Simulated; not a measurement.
# CuO (P-1): equation of state, part 2 of 2

The steps go on from the part before.

## 8. Single point, PBEsol, 11.37 Å³/atom (volume scaled by 1.06)

input.yaml

```yaml
crystal:
  lattice:
    - [2.935976105, 0.0, 0.0]
    - [0.0398390851, 2.9357502767, 0.0]
    - [0.0178385202, 0.017583122, 5.2778618209]
  atoms:
    - { symbol: Cu, position: [0.0, 0.5, 0.0] }
    - { symbol: Cu, position: [0.5, 0.0, 0.5] }
    - { symbol: O, position: [0.99842397, 0.00167178, 0.7498871] }
    - { symbol: O, position: [0.00157603, 0.99832822, 0.2501129] }
hamiltonian:
  xc: pbesol
  pseudopotentials: { kind: paw }
kpoints:
  mp_grid: { grid: [9, 9, 5] }
scf:
  occupations: { method: fermi_dirac, width: 0.05 }
output:
  forces: true
  stress: true
  eigenvalues: true
  write_density: true
  write_potential: true
  elf: true
  volumetric_format: npy
```

Potentials or basis: built-in PAW.

Run with:

```console
$ dft run input.yaml --threads 2 --pin off --max-ram 5632MiB --backend cpu --events-out ev --progress --plain --runs-dir out
```

The log of the run:

```text
Warning: RAYON_NUM_THREADS=2 ignored (pool sized by the plan → 2); use --threads N
Engine: dft, aarch64-unknown-linux-gnu
Pseudopotentials: kind: paw
Pseudopotential: Cu, paw, valence charge 19, recommended cutoff 420 eV (normal), Cu.paw
Pseudopotential: O, paw, valence charge 6, recommended cutoff 420 eV (normal), O.paw
Functional definition: PBEsol
  exchange = pbesol_x
  correlation = pbesol_c
Crystal: 4 atoms, lattice volume = 45.491 Å³
Basis set: ecut = 420 eV, 857 PW (Γ), exchange–correlation on 40×40×72 points (8 copies of the dense FFT grid, shifted against one another)
Bands: 30, of which v1, the nominal top of the filled ones, is band 25 counted from 1 (24 counted from 0)
Symmetry: 2 space group operations
Space group: P-1 (ITA 2), of the structure as read, at distance tolerance 3.6e-5 Å
k-points: 203 of 405
Non-local potential: Cu, projectors of the file, l = 0: 3, l = 1: 2, l = 2: 3, l = 3: 1
Non-local potential: O, projectors of the file, l = 0: 2, l = 1: 2, l = 2: 1
PAW form: soft (Blöchl's): semilocal exchange-correlation on the pseudo side does not see the compensation charge
PAW frozen core: Cu, regenerated for the run's functional, and the local potential with it (the file was generated under x = pbe(κ = 0.804, μ = 0.2195149727645171), c = pbe(β = 0.06672455060314922))
PAW frozen core: O, regenerated for the run's functional, and the local potential with it (the file was generated under x = pbe(κ = 0.804, μ = 0.2195149727645171), c = pbe(β = 0.06672455060314922))
PAW one-centre angular grid: Cu, 590 points (default); XC on 64 Gauss nodes
PAW one-centre angular grid: O, 110 points (default); XC on 64 Gauss nodes
Initial density: superposition of atomic densities (neutral atoms: chi_scale 0, normalization atom), corrected by the library's trained network
Initial wavefunctions: pseudopotential atomic-orbital guess
Functional: x = pbesol(κ = 0.804, μ = 0.12345679012345678), c = pbesol(β = 0.046)
SCF iter   1: F=—  HF=-14296.483312 eV  |F-HF|=—  |Δ(HF+E_count)|=         —  Δρ=1.89e-2  dr2=1.15e-1  ethr=1.77e-3  ⟨swp⟩=5.6  Hψ=21942  notcnv=0
preconditioner: auto → LDOS  [metal: Δε(μ)=0.051 eV  Ē_g=10.770 eV  σ=0.050 eV  W_gap=0.25  n_scr=16 (ndim 8)  ℏωp=32.1 eV  f_vac=0.051  D(μ)=2.28/eV (n_scr^D=18)  β→1.0]
SCF iter   2: F=—  HF=-14296.514322 eV  |F-HF|=—  |Δ(HF+E_count)|=   3.10e-2  Δρ=2.83e-2  dr2=1.91e-1  ethr=2.29e-4  ⟨swp⟩=2.5  Hψ=13926  notcnv=0  recentre
SCF iter   3: F=—  HF=-14296.450503 eV  |F-HF|=—  |Δ(HF+E_count)|=   6.38e-2  Δρ=3.96e-3  dr2=6.22e-3  ethr=2.29e-4  ⟨swp⟩=2.3  Hψ=11722  notcnv=0
SCF iter   4: F=—  HF=-14296.449184 eV  |F-HF|=—  |Δ(HF+E_count)|=   1.32e-3  Δρ=2.07e-3  dr2=1.31e-3  ethr=1.24e-5  ⟨swp⟩=2.3  Hψ=10657  notcnv=0
SCF iter   5: F=—  HF=-14296.448989 eV  |F-HF|=—  |Δ(HF+E_count)|=   1.96e-4  Δρ=4.64e-4  dr2=6.27e-5  ethr=2.62e-6  ⟨swp⟩=2.3  Hψ=8147  notcnv=0
SCF iter   6: F=—  HF=-14296.448832 eV  |F-HF|=—  |Δ(HF+E_count)|=   1.56e-4  Δρ=2.79e-5  dr2=2.30e-7  ethr=1.25e-7  ⟨swp⟩=2.0  Hψ=7853  notcnv=0
SCF iter   7: F=-14296.448832 eV  HF=-14296.448832 eV  |F-HF|=1.06e-7  |Δ(HF+E_count)|=   1.17e-7  Δρ=1.78e-5  dr2=9.02e-8  ethr=2.00e-10  ⟨swp⟩=7.4  Hψ=37438  notcnv=0
SCF 1 converged in 7 iterations: F = -14296.448832 eV  dr2 = 9.02e-8
SCF converged after 7 iterations
Free energy (F): -14296.448832 eV
Harris-Foulkes:  -14296.448832 eV  (|F-HF|=1.06e-7)
Internal energy: -14296.429050 eV  (E = F + TS)
E sigma→0 (E₀):  -14296.438941 eV
Entropy (-TS):   -0.019782 eV (-4.946 meV/atom)
Fermi energy:    10.160262 eV
--- Per-component energies (eV) ---
  E_band       = -950.377947
  E_kinetic    = 937.913008
  E_local      = -10232.324885  (includes V_loc(G=0)·N_el)
  E_nonlocal   = 880.581612
  E_hartree    = 4419.084810
  E_xc         = -319.125187
  E_vxc        = -411.654002  (∫ρ·V_xc dr)
  E_paw        = -3553.451202  (= ΣΔE_a)
  E_vpaw       = -963.074133  (= ΣTr[D̂ρ^β])
  E_aug_tail   = 0.005492  (compensation charges beyond the density's cutoff)
  E_ewald      = -6429.595678
  E_core_change = 0.482980  (= ΣΔE_core)
  E_smearing   = -0.019782  (= −TS)
  E_closure    = 0.000000  (closes the sum)
  Σ components = -14296.448832   (vs F -14296.448832, Δ=0.00e0)
--- Forces (eV/Å), atoms counted from 1 ---
  atom   1  Cu     0.00000000     0.00000000     0.00000000
  atom   2  Cu     0.00000000     0.00000000     0.00000000
  atom   3  O      0.00849362    -0.00973082     0.00801571
  atom   4  O     -0.00849362     0.00973082    -0.00801571
  max |Σ_I F_I| component: 0.00e0 eV/Å
--- Stress (GPa, compression-positive) ---
       -8.011034      -0.156489      -0.044174
       -0.156488      -8.033221      -0.036767
       -0.044175      -0.036767     -15.227598
  P = ⅓ Tr σ = -10.4240 GPa (-104.240 kbar)
--- Band table (eV; the first three rows and the last of 203) ---
  k-point 0: bands = ["-102.0974", "-102.0936", "-59.7436", "-59.7393", "-59.7085", "-59.7024", "-59.4036", "-59.4010", "-9.2800", "-8.0883", "2.2747", "4.9971", "5.0235", "6.6153", "6.9707", "6.9742", "7.0220", "7.2863", "7.6228", "7.9078", "7.9174", "7.9610", "8.0359", "8.2909", "10.8123", "10.8430", "11.4316", "16.1530", "17.1692", "23.4021"]
  k-point 1: bands = ["-102.0974", "-102.0936", "-59.7436", "-59.7393", "-59.7082", "-59.7027", "-59.4036", "-59.4010", "-9.1833", "-8.2241", "2.6381", "5.0150", "5.0373", "6.3595", "6.7562", "6.7762", "6.7798", "7.0199", "7.8141", "7.9681", "8.0286", "8.2022", "8.2181", "8.2243", "10.6574", "10.6850", "11.9522", "15.2039", "18.4146", "23.5200"]
  k-point 2: bands = ["-102.0974", "-102.0936", "-59.7436", "-59.7394", "-59.7076", "-59.7033", "-59.4036", "-59.4010", "-8.9162", "-8.5527", "3.6242", "4.9875", "5.0485", "5.0594", "6.5577", "6.5588", "6.8661", "6.9824", "7.9052", "7.9868", "8.0090", "8.0349", "8.6698", "8.6780", "10.3499", "10.3644", "12.9807", "14.0715", "20.3164", "22.3207"]
  k-point 202: bands = ["-102.0967", "-102.0931", "-59.7548", "-59.7401", "-59.7062", "-59.7025", "-59.4103", "-59.4040", "-8.5872", "-7.9549", "3.5042", "3.6284", "4.7420", "5.0210", "6.0337", "6.3034", "7.2769", "7.6834", "7.7215", "7.9017", "8.0527", "8.2686", "8.4476", "8.7338", "10.0486", "10.6277", "14.1067", "15.5444", "17.5382", "20.4308"]
```

v_z.tsv:

```text
# z_ang	v_es[eV]	v_tot[eV]
# format = dft-planar-average/11
# xc	pbesol
# density_cutoff_ev	1680
# datasets	Cu=:simpson_from_first_knot:soft:shift=-1116002	O=:simpson_from_first_knot:soft:shift=-234619
# lattice	2.935976105	0.000000000	0.000000000
# lattice	0.039839085	2.935750277	0.000000000
# lattice	0.017838520	0.017583122	5.277861821
# sites	4
# site	29	0.019919543	1.467875138	0.000000000
# site	29	1.476907313	0.008791561	2.638930910
# site	8	2.944792397	0.018093285	3.957800495
# site	8	0.048861313	2.935240114	1.320061326
0.000000	-2.610965e-3	-1.154454e1
0.146609	4.327817e-1	-1.096743e1
0.293218	1.780717e0	-9.310657e0
0.439827	3.948507e0	-6.838408e0
0.586436	6.515481e0	-4.107470e0
0.733045	7.977216e0	-2.686094e0
[... 28 lines left out ...]
4.984703	1.780717e0	-9.310657e0
5.131312	4.327817e-1	-1.096743e1
```

Wall time 9.6 s (2 threads of Arm Neoverse V1, shared host); peak memory 0.47 GiB.

What came out:

* Free energy: -14296.4488 eV
* Pressure: -10.4 GPa
* Largest force: 0.015 eV/Å
* Band gap on the k mesh: none (metal or under the smearing width)

Caveat: the pressure holds a Pulay correction of +0.7 GPa for the finite cutoff; the run has no spin polarisation; semilocal functionals often make such compounds metallic where correlation or magnetic order opens a gap, which also shifts bond lengths; the PAW data sets come from PBE, with cores solved anew for the run's functional, which leaves a small shift of forces and pressure.

## 9. Equation of state, PBEsol

Potentials or basis: built-in PAW.

This step only gathers the single runs of the series.

Results:

| Quantity | Value |
| --- | --- |
| Equilibrium volume | 10.60 Å³/atom |
| Bulk modulus at fixed shape and positions | 175 GPa |
| Pressure derivative of the bulk modulus | 4.6 |

Energy against volume, from the lowest point:
| volume (Å³/atom) | energy (meV/atom) |
| --- | --- |
| 10.085 | 14.66 |
| 10.300 | 4.53 |
| 10.515 | 0.00 |
| 10.729 | 0.38 |
| 10.944 | 5.24 |
| 11.158 | 14.07 |
| 11.373 | 26.40 |

Caveat: the cell was scaled at fixed shape and fractional positions, which overstates the stiffness of a crystal with free parameters, most of all of layers and chains; the run has no spin polarisation.
